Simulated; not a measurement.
GaTeCl: vacancy hop by nudged elastic band

Run with:

```bash
dft run input.yaml --threads 4 --pin off --max-ram 8192MiB --backend cpu --events-out ev --progress --plain --runs-dir out
```

input.yaml:

```yaml
crystal:
  lattice:
    - [5.803788, 0.0, 0.0]
    - [0.0, 14.346821, 0.0]
    - [0.0, 0.0, 8.09674]
  atoms:
    - { symbol: Ga, position: [0.01420039, 0.31319072, 0.0004739] }
    - { symbol: Ga, position: [0.97696019, 0.68635751, 0.00473937] }
    - { symbol: Ga, position: [0.51798907, 0.18594501, 0.25056581] }
    - { symbol: Ga, position: [0.48081025, 0.81507559, 0.25187334] }
    - { symbol: Cl, position: [0.26031104, 0.42845896, -0.00269703] }
    - { symbol: Cl, position: [0.73676145, 0.57024463, 6.704e-05] }
    - { symbol: Cl, position: [0.76653591, 0.07338447, 0.24898918] }
    - { symbol: Cl, position: [0.23794849, 0.92774112, 0.24604153] }
    - { symbol: Te, position: [0.23994221, 0.15613386, -5.561e-05] }
    - { symbol: Te, position: [0.75627738, 0.84292266, -0.00196028] }
    - { symbol: Te, position: [0.74980138, 0.34362826, 0.25024714] }
    - { symbol: Te, position: [0.26207491, 0.65602564, 0.24643721] }
    - { symbol: Ga, position: [0.98075566, 0.68869552, 0.49925534] }
    - { symbol: Ga, position: [0.52613894, 0.18625946, 0.74500542] }
    - { symbol: Ga, position: [0.48102645, 0.81128115, 0.75047645] }
    - { symbol: Cl, position: [0.25269821, 0.42658638, 0.49940476] }
    - { symbol: Cl, position: [0.73251095, 0.5739764, 0.49700741] }
    - { symbol: Cl, position: [0.75962253, 0.07047249, 0.75057951] }
    - { symbol: Cl, position: [0.23700127, 0.92850521, 0.74982738] }
    - { symbol: Te, position: [0.24257512, 0.15427047, 0.5018754] }
    - { symbol: Te, position: [0.75646402, 0.84342512, 0.50393243] }
    - { symbol: Te, position: [0.75112817, 0.34490886, 0.74684374] }
    - { symbol: Te, position: [0.25316514, 0.65564332, 0.75629521] }
kpoints:
  mp_grid: { grid: [3, 1, 2] }
magnetization:
  spin_polarized: false
scf:
  occupations: { method: fermi_dirac, width: 0.1 }
hamiltonian:
  pseudopotentials: { kind: paw }
  xc: pbe
basis:
  ecutwfc: 420
neb:
  images: 3
  relax_end_points: true
  climbing: true
  f_tol: 0.1
  max_iterations: 40
  order_check: false
  final_atoms:
    - { symbol: Ga, position: [0.01420039, 0.31319072, 0.0004739] }
    - { symbol: Ga, position: [0.97696019, 0.68635751, 0.00473937] }
    - { symbol: Ga, position: [0.51798907, 0.18594501, 0.25056581] }
    - { symbol: Ga, position: [0.48081025, 0.81507559, 0.25187334] }
    - { symbol: Cl, position: [0.26031104, 0.42845896, -0.00269703] }
    - { symbol: Cl, position: [0.73676145, 0.57024463, 6.704e-05] }
    - { symbol: Cl, position: [0.76653591, 0.07338447, 0.24898918] }
    - { symbol: Cl, position: [0.23794849, 0.92774112, 0.24604153] }
    - { symbol: Te, position: [0.23994221, 0.15613386, -5.561e-05] }
    - { symbol: Te, position: [0.75627738, 0.84292266, -0.00196028] }
    - { symbol: Te, position: [0.74980138, 0.34362826, 0.25024714] }
    - { symbol: Te, position: [0.26207491, 0.65602564, 0.24643721] }
    - { symbol: Ga, position: [0.98075566, 0.68869552, 0.49925534] }
    - { symbol: Ga, position: [1.02587552, 0.31048305, 0.49776036] }
    - { symbol: Ga, position: [0.48102645, 0.81128115, 0.75047645] }
    - { symbol: Cl, position: [0.25269821, 0.42658638, 0.49940476] }
    - { symbol: Cl, position: [0.73251095, 0.5739764, 0.49700741] }
    - { symbol: Cl, position: [0.75962253, 0.07047249, 0.75057951] }
    - { symbol: Cl, position: [0.23700127, 0.92850521, 0.74982738] }
    - { symbol: Te, position: [0.24257512, 0.15427047, 0.5018754] }
    - { symbol: Te, position: [0.75646402, 0.84342512, 0.50393243] }
    - { symbol: Te, position: [0.75112817, 0.34490886, 0.74684374] }
    - { symbol: Te, position: [0.25316514, 0.65564332, 0.75629521] }
```

Origin of the cell: a database entry, scaled a little.

The cell is 1×1×2 cells of GaTeCl with one Ga taken out; atom 14 (Ga) hops into the empty site, 3.95 Å away before the end points are relaxed. All atoms were shaken by about 0.02 Å first.

Output (shortened):

```
Warning: neb: disabling space-group detection — the band's intermediate images generally break the endpoint symmetry, so no spatial operation reduces the k-mesh or symmetrises the density, ex […]
Pseudopotentials: kind: paw
Pseudopotential: Ga, paw, valence charge 13, recommended cutoff 420 eV (normal), Ga.paw
Pseudopotential: Cl, paw, valence charge 7, recommended cutoff 420 eV (normal), Cl.paw
Pseudopotential: Te, paw, valence charge 16, recommended cutoff 420 eV (normal), Te.paw
Functional definition: PBE
  exchange = pbe_x(kappa = kappa, mu = beta*pi^2/3)
  correlation = pbe_c(beta = beta)
parallel-image band execution: 3 concurrent image workers
NEB image 0
Crystal: 23 atoms, lattice volume = 674.182 Å³
Basis set: ecut = 420 eV, 13203 PW (Γ), exchange–correlation on 80×192×120 points (8 copies of the dense FFT grid, shifted against one another)
[… 9 lines left out …]
Initial density: superposition of atomic densities (neutral atoms: chi_scale 0, normalization atom), corrected by the library's trained network
Functional: x = pbe(κ = 0.804, μ = 0.219515), c = pbe(β = 0.066725)
SCF iter   1: F=—  HF=-90969.285059 eV  Δρ=2.19e-3  dr2=2.15e-1  defer=41
SCF iter   2: F=—  HF=-90969.253725 eV  Δρ=1.98e-3  dr2=9.47e-2  defer=53
SCF iter   3: F=—  HF=-90969.239796 eV  Δρ=9.87e-4  dr2=4.09e-2  defer=53
[… 5 lines left out …]
SCF iter   9: F=—  HF=-90969.232620 eV  Δρ=7.45e-6  dr2=9.89e-7  defer=46
SCF iter  10: F=—  HF=-90969.232620 eV  Δρ=3.85e-6  dr2=3.05e-7  defer=46
SCF iter  11: F=-90969.232620 eV  HF=-90969.232620 eV  Δρ=2.18e-6  dr2=9.85e-8
NEB iter   1: max|band force component| = 8.584e1 eV/Å  barrier→ = 33.8231 eV  barrier← = 33.8229 eV  Δτ_max = 0.2000 Å  (63 SCF iters)
NEB iter   2: max|band force component| = 2.265e1 eV/Å  barrier→ = 9.6932 eV  barrier← = 9.6931 eV  Δτ_max = 0.2000 Å  (38 SCF iters)
NEB iter   3: max|band force component| = 1.394e1 eV/Å  barrier→ = 5.8009 eV  barrier← = 5.8008 eV  Δτ_max = 0.2000 Å  (37 SCF iters)
NEB iter   4: max|band force component| = 6.067e0 eV/Å  barrier→ = 2.6629 eV  barrier← = 2.6628 eV  Δτ_max = 0.2000 Å  (38 SCF iters)
NEB iter   5: max|band force component| = 2.725e0 eV/Å  barrier→ = 1.6807 eV  barrier← = 1.6805 eV  Δτ_max = 0.2000 Å  (36 SCF iters)
NEB iter   6: max|band force component| = 2.567e0 eV/Å  barrier→ = 1.6447 eV  barrier← = 1.6446 eV  Δτ_max = 0.2000 Å  (37 SCF iters)
NEB iter   7: max|band force component| = 3.391e0 eV/Å  barrier→ = 1.9120 eV  barrier← = 1.9119 eV  Δτ_max = 0.1015 Å  (37 SCF iters)
NEB iter   8: max|band force component| = 1.777e0 eV/Å  barrier→ = 1.3666 eV  barrier← = 1.3664 eV  Δτ_max = 0.2000 Å  (33 SCF iters)
NEB iter   9: max|band force component| = 6.941e-1 eV/Å  barrier→ = 1.0889 eV  barrier← = 1.0888 eV  Δτ_max = 0.2000 Å  (35 SCF iters)
NEB iter  10: max|band force component| = 6.616e-1 eV/Å  barrier→ = 1.0867 eV  barrier← = 1.0865 eV  Δτ_max = 0.1002 Å  (35 SCF iters)
[… 9 lines left out …]
NEB iter  20: max|band force component| = 3.801e-1 eV/Å  barrier→ = 1.0454 eV  barrier← = 1.0453 eV  CI = image 2  Δτ_max = 0.2000 Å  (33 SCF iters)
NEB iter  21: max|band force component| = 2.241e0 eV/Å  barrier→ = 1.0566 eV  barrier← = 1.0565 eV  CI = image 1  Δτ_max = 0.1001 Å  (36 SCF iters)
NEB iter  22: max|band force component| = 1.814e0 eV/Å  barrier→ = 1.0618 eV  barrier← = 1.0617 eV  CI = image 1  Δτ_max = 0.1983 Å  (35 SCF iters)
NEB iter  23: max|band force component| = 3.424e-1 eV/Å  barrier→ = 0.9897 eV  barrier← = 0.9896 eV  CI = image 1  Δτ_max = 0.2000 Å  (34 SCF iters)
NEB iter  24: max|band force component| = 4.583e-1 eV/Å  barrier→ = 0.9151 eV  barrier← = 0.9149 eV  CI = image 1  Δτ_max = 0.1020 Å  (36 SCF iters)
NEB iter  25: max|band force component| = 2.801e-1 eV/Å  barrier→ = 0.8978 eV  barrier← = 0.8977 eV  CI = image 1  Δτ_max = 0.2000 Å  (33 SCF iters)
NEB iter  26: max|band force component| = 6.762e-1 eV/Å  barrier→ = 0.8896 eV  barrier← = 0.8895 eV  CI = image 1  Δτ_max = 0.0986 Å  (36 SCF iters)
NEB iter  27: max|band force component| = 2.057e-1 eV/Å  barrier→ = 0.8867 eV  barrier← = 0.8866 eV  CI = image 1  Δτ_max = 0.1451 Å  (31 SCF iters)
NEB iter  28: max|band force component| = 1.728e-1 eV/Å  barrier→ = 0.8857 eV  barrier← = 0.8855 eV  CI = image 1  Δτ_max = 0.0519 Å  (33 SCF iters)
NEB iter  29: max|band force component| = 9.397e-2 eV/Å  barrier→ = 0.8853 eV  barrier← = 0.8852 eV  CI = image 1  Δτ_max = 0.0000 Å  (28 SCF iters)
--- NEB band (5 images, 29 band iterations, 1033 SCF iterations, 217 more in tests of the images' electronic states and relaxations of end points) ---
  forward barrier  = 0.885309 eV
  backward barrier = 0.885166 eV
  lagrangian_above_aufbau_ev (what the smearing adds, to first order; not taken off the barriers): saddle image -0.078881 eV, end points -0.032878 and -0.034186 eV
  climbing image's point = of an order that was not read
  energies are F+E_penalty+E_count in eV, relative to image 0
  image     s (Å)  Δ vs image 0  max|band force component| (eV/Å)
      0    0.0000      0.000000                                 —
  *   1    1.9040      0.885309                          2.079e-2
      2    4.0070      0.595547                          9.397e-2
      3    6.1099      0.574474                          8.871e-2
      4    8.2136      0.000143                                 —
```

The converged band:

| image | path over all atoms (Å) | ΔF (eV) | Ga x | y | z (Å) |
| --- | --- | --- | --- | --- | --- |
| 0 | 0.00 | 0.000 | 3.02 | 2.76 | 6.11 |
| 1 | 1.90 | 0.885 | 3.82 | 3.11 | 4.97 |
| 2 | 4.01 | 0.596 | 5.10 | 3.50 | 4.51 |
| 3 | 6.11 | 0.574 | 5.64 | 4.37 | 4.37 |
| 4 | 8.21 | 0.000 | 5.92 | 4.40 | 4.01 |

Highest image (1), forces in eV/Å:

```xyz
23
Lattice="5.804 0.000 0.000 0.000 14.347 0.000 0.000 0.000 8.097" Properties=species:S:1:pos:R:3:forces:R:3 pbc="T T T" image=1
Ga    0.145    4.478    0.082   -0.018    0.004    0.018
Ga    5.691    9.861    0.100    0.001   -0.008   -0.004
Ga    3.013    2.707    1.566    0.003   -0.007   -0.008
Ga    2.773   11.707    2.109    0.004    0.001    0.000
Cl    1.464    6.239    0.400    0.005    0.006   -0.002
Cl    4.203    8.233    0.140    0.003    0.000   -0.001
Cl    4.271    0.924    1.948    0.006   -0.005    0.003
Cl    1.299   13.352    2.147   -0.005    0.001   -0.001
Te    1.525    2.360   -0.485    0.003   -0.010    0.011
Te    4.414   12.173    0.070   -0.003    0.006    0.001
Te    4.482    4.676    2.316    0.024    0.014   -0.007
Te    1.532    9.378    2.118    0.000   -0.008    0.004
Ga    5.675    9.828    4.127    0.007    0.003   -0.002
Ga    3.823    3.114    4.970   -0.012   -0.011    0.003
Ga    2.790   11.614    6.149    0.000    0.005    0.005
Cl    1.485    5.298    4.118   -0.007    0.010   -0.004
Cl    4.282    8.111    4.104   -0.004   -0.003    0.001
Cl    4.569    1.152    5.602    0.004   -0.003   -0.001
Cl    1.361   13.296    6.134   -0.002    0.003   -0.002
Te    1.395    2.924    3.829   -0.006   -0.002    0.000
Te    4.419   12.138    4.136    0.000    0.005   -0.001
Te    4.105    5.190    6.445    0.001    0.002   -0.009
Te    1.496    9.309    6.158   -0.002   -0.004   -0.003
```

Barrier of this path: 0.89 eV forwards, 0.89 eV backwards, after 29 band iterations.

Caveats: no moments, though an odd count or open d shells may carry them; no spin-orbit coupling, though heavy elements are present; the k mesh is coarse if the cell is a metal; a small cell with a neutral vacancy and no spin, whose shape can make like sites unlike; the cell is held at a rescaled volume, and strain moves barriers; the hop was drawn among near neighbours and need not be the easiest path; few images and a loose tolerance, and neither the top nor the ends were tested for their order; another atom moves far along the path.

Time: 32 min on 4 threads of Arm Neoverse V2, on a shared host, peak memory 3.6 GiB, from the program's own first density.
